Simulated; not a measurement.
## TiAl3: the effect of target pressure

TiAl3:

```xyz
4
Lattice="3.9557 0.0000 0.0000 0.0000 3.9557 0.0000 0.0000 0.0000 3.9557" Properties=species:S:1:pos:R:3 pbc="T T T"
Ti    0.0000    0.0000    0.0000
Al    0.0000    1.9778    1.9778
Al    1.9778    0.0000    1.9778
Al    1.9778    1.9778    0.0000
```

The cell comes from a database or a generator and needn't be the stable form of this composition.

Alike in all runs:

```yaml
Program: an electronic-structure code
Task: relaxation of cell and atoms
Functional: PBEsol
Potentials_or_basis: built-in PAW
Cutoff: "420 eV (not typed: the program's choice for these potentials)"
k_mesh: 7 × 7 × 7
Occupations: fermi-dirac, width 0.05 eV
Spin: no spin polarisation
```

Each run relaxes the cell or the atoms first.

Question: One run gave: relaxed volume 14.77 Å³/atom. Which target pressure did it use?
A. 30 GPa
B. 5 GPa
C. 0 GPa
D. 2 GPa
E. 20 GPa

Answer: B.

```csv
target pressure,relaxed volume (Å³/atom)
0 GPa,15.39
2 GPa,15.13
5 GPa,14.77
10 GPa,14.26
20 GPa,13.43
30 GPa,12.78
```

Caveats: the plane-wave basis is chosen anew once the cell has moved, so the energies of steps on either side of that aren't comparable; the PAW data sets come from PBE, with cores solved anew for the run's functional, which leaves a small shift of forces and pressure; the volume moved by over 15 % (some runs).

Time and hardware: 6 timed runs behind this (PBEsol cell relaxation; inputs of 4 atoms) took 2.9 to 5.3 s of wall time each (median 4.1 s), on 2 threads of Arm Neoverse V2. Launch command: `dft run input.yaml --threads 2 --pin off --max-ram 5632MiB --backend cpu --events-out ev --progress --plain --runs-dir out`. The hosts were shared, and the program was a development build.
